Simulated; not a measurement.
VO2:

```
V O
1.0
     6.01500   -1.84650    0.00000
     6.01500    1.84650    0.00000
    -1.78036    0.00000    6.16820
V O
4 8
Direct
  0.09800 0.09800 0.70000
  0.90200 0.90200 0.30000
  0.19500 0.19500 0.27500
  0.80500 0.80500 0.72500
  0.26200 0.26200 0.62700
  0.73800 0.73800 0.37300
  0.06600 0.06600 0.40500
  0.93400 0.93400 0.59500
  0.13700 0.13700 0.00900
  0.86300 0.86300 0.99100
  0.35800 0.35800 0.27100
  0.64200 0.64200 0.72900
```

Base run:

| Quantity | Value |
| --- | --- |
| Program | unnamed code |
| Functional | PBEsol |
| Potentials or basis | built-in PAW |
| Cutoff | 420 eV (not typed: the program's choice for these potentials) |
| k mesh | 8 × 8 × 5 |
| Occupations | fermi-dirac, width 0.05 eV |
| Spin | collinear spin, ferromagnetic start |
| Starting moments | [2.0, 2.0, 2.0, 2.0, 0.0, 0.0, 0.0, 0.0, 0.0, 0.0, 0.0, 0.0] μB |

Its results: band gap on the k mesh none (metal or under the smearing width); pressure -2.5 GPa; net moment 4.00 μB per cell; site moments V +0.92, +0.61; O -0.02, -0.06, -0.07, -0.04 μB; largest force 2.974 eV/Å.

Task: After a change of settings the same cell gave: band gap on the k mesh none (metal or under the smearing width); pressure 8.7 GPa; net moment 4.00 μB per cell; site moments V +0.93, +0.62; O -0.03, -0.07, -0.08, -0.05 μB; largest force 3.208 eV/Å. Which change was it?
A. functional from PBEsol to RPBE
B. functional from PBEsol to PBE; occupations from fermi-dirac, width 0.05 eV to gaussian, width 0.011 eV
C. functional from PBEsol to PBE

Result: A.

RPBE binds less tightly than PBEsol, so the same cell stands under more pressure.

Caveats: semilocal functionals often make such compounds metallic where correlation or magnetic order opens a gap, which also shifts bond lengths; the PAW data sets come from PBE, with cores solved anew for the run's functional, which leaves a small shift of forces and pressure; forces of over 1 eV/Å show positions far from the minimum, so gaps and moduli don't describe the material at rest.

Wall times with 12 atoms in the input: PBE single point, 89 s; PBE band structure, 2.6 min; RPBE band structure, 3.4 min; PBEsol band structure, 5 min. They ran on 4 threads of AMD EPYC (Zen 3). Launch command: `dft run input.yaml --threads 4 --pin off --max-ram 11264MiB --backend cpu --events-out ev --progress --plain --runs-dir out`. The times give a sense of scale, and aren't a controlled comparison. The hosts were shared with other jobs. The program was a development build.
